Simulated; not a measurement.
Br: relaxation of cell and atoms with PBE

Crystal: Br.

```
Br
1.0
    -1.42349    1.42349    3.57752
     1.42349   -1.42349    3.57752
     1.42349    1.42349   -3.57752
Br
1
Direct
  0.00000 0.00000 0.00000
```

```json
{
  "Program": "unnamed code",
  "Task": "relaxation of cell and atoms",
  "Functional": "PBE",
  "Potentials or basis": "built-in PAW",
  "Cutoff": "420 eV (not typed: the program's choice for these potentials)",
  "k mesh": "13 × 13 × 13",
  "Occupations": "fermi-dirac, width 0.05 eV",
  "Spin": "no spin polarisation",
  "Target pressure": "30 GPa",
  "Target pressure (GPa)": "30"
}
```

| Quantity | Value |
| --- | --- |
| Relaxed volume | 18.62 Å³/atom |
| Relaxed cell | a = 3.264 Å, b = 3.264 Å, c = 3.264 Å, α = 132.36°, β = 132.36°, γ = 69.67° |
| Space group after relaxing (to 0.05 Å) | I4/mmm (No. 139) |
| Energy change on relaxing (the enthalpy is what falls) | +672.7 meV/atom |
| Ionic steps | 9 |
| Pressure after relaxing | 30.0 GPa |
| Band gap on the k mesh | none (metal or under the smearing width) |

The path:
```csv
step,energy change (eV),largest force (eV/Å),volume (Å³)
1,0.0000,0.0000,29.00
2,0.1051,0.0000,25.24
3,0.2636,0.0000,22.73
4,0.3909,0.0000,21.07
5,0.5079,0.0000,19.79
6,0.6535,0.0000,18.72
7,0.6712,0.0000,18.62
8,0.6720,0.0000,18.62
9,0.6727,0.0000,18.62
```

Final structure:
```
CELL_PARAMETERS angstrom
-1.31815 1.31815 2.67880
1.31815 -1.31815 2.67880
1.31815 1.31815 -2.67880
ATOMIC_POSITIONS crystal
Br 0.00000 0.00000 0.00000
```

Levels at points of the mesh, in eV from the Fermi level:
```csv
k point,band 1,band 2,band 3,band 4,band 5,band 6,band 7
"(0.00, 0.00, 0.00)",-18.94,-0.86,1.80,1.80,7.92,10.05,12.38
```

Run time: 11 s on 2 threads of Arm Neoverse V2, on a shared host, peak memory 0.32 GiB.

Caveat: the volume moved by over 15 %; the plane-wave basis is chosen anew once the cell has moved, so the energies of steps on either side of that aren't comparable; an odd number of electrons without spin polarisation forces a metal; a magnetic or distorted state may lie lower.
